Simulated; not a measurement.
**Energy landscape near a ZrW$_{2}$ structure**

Theory: DFT r2SCAN, scalar-relativistic, plane waves, PAW.

Cutoff 500 eV; k points 8×8×8 on the computed 6-atom cell (Γ-centred); Gaussian smearing, width 0.10 eV; no spin polarisation.

Reference cell:

```xyz
6
Lattice="0.0000 3.8075 3.8075 3.8075 0.0000 3.8075 3.8075 3.8075 0.0000" Properties=species:S:1:pos:R:3 pbc="T T T"
Zr    3.8075    3.8075    3.8075
Zr    5.7112    5.7112    5.7112
W     0.9519    0.9519    0.9519
W     0.9519    2.8556    2.8556
W     2.8556    2.8556    0.9519
W     2.8556    0.9519    2.8556
```

Each variant moves atoms of this cell by the vectors given, if any (Å), and then applies a symmetric strain (tensor components, Cartesian axes). The reference cell isn't relaxed at this level. Energies are per atom at zero smearing, counted from the reference cell. Pressure is positive in compression.

1. strain (xx yy zz yz xz xy, %) -2.75 -2.75 -2.75 0.00 0.00 0.00
2. strain (xx yy zz yz xz xy, %) -1.01 -1.01 -1.01 0.00 0.00 0.00
3. strain (xx yy zz yz xz xy, %) -2.42 -2.85 -1.78 1.00 0.00 0.00; moves: Zr1 (-0.018, 0.000, 0.000); Zr2 (0.098, 0.000, 0.000); W3 (-0.065, -0.029, -0.089); W4 (-0.065, 0.029, 0.089); W5 (0.025, -0.075, -0.077); W6 (0.025, 0.075, 0.077)
4. strain (xx yy zz yz xz xy, %) -0.55 -0.55 0.95 0.00 0.00 0.00; moves: W3 (0.001, 0.037, -0.003); W4 (0.037, -0.001, 0.003); W5 (-0.001, -0.037, -0.003); W6 (-0.037, 0.001, 0.003)
5. strain (xx yy zz yz xz xy, %) -1.26 -1.26 -1.26 0.00 0.00 0.00; moves: W3 (-0.042, -0.042, -0.042); W4 (-0.042, 0.042, 0.042); W5 (0.042, 0.042, -0.042); W6 (0.042, -0.042, 0.042)
6. strain (xx yy zz yz xz xy, %) -3.51 -3.51 -3.51 0.00 0.00 0.00
7. strain (xx yy zz yz xz xy, %) -2.79 -2.79 -2.79 0.00 0.00 0.00
8. strain (xx yy zz yz xz xy, %) 2.28 2.28 2.28 0.00 0.00 0.00
9. strain (xx yy zz yz xz xy, %) 3.51 3.51 3.51 0.00 0.00 0.00

The reference cell has pressure 1.32 GPa, largest force 0.000 eV/Å and gap none (metal).

Q: Order the variants by energy, lowest first.

A: 4 (12.9 meV/atom), 2 (16.9 meV/atom), 8 (46.4 meV/atom), 1 (107.8 meV/atom), 7 (110.8 meV/atom), 9 (115.0 meV/atom), 5 (120.9 meV/atom), 6 (174.7 meV/atom), 3 (233.8 meV/atom).

Q: Order them by pressure, highest first.

A: 6 (31.02 GPa), 7 (23.85 GPa), 3 (23.61 GPa), 1 (23.49 GPa), 5 (13.52 GPa), 2 (8.62 GPa), 4 (1.96 GPa), 8 (-12.18 GPa), 9 (-17.98 GPa).

Spin-orbit coupling is left out, which matters for the bands of heavy elements.

Run times: 10 timed runs behind this (r2SCAN single point; inputs of 6 atoms) took 15 s to 2.2 min of wall time each (median 23 s), on one thread (processor not recorded). The program was a development build.
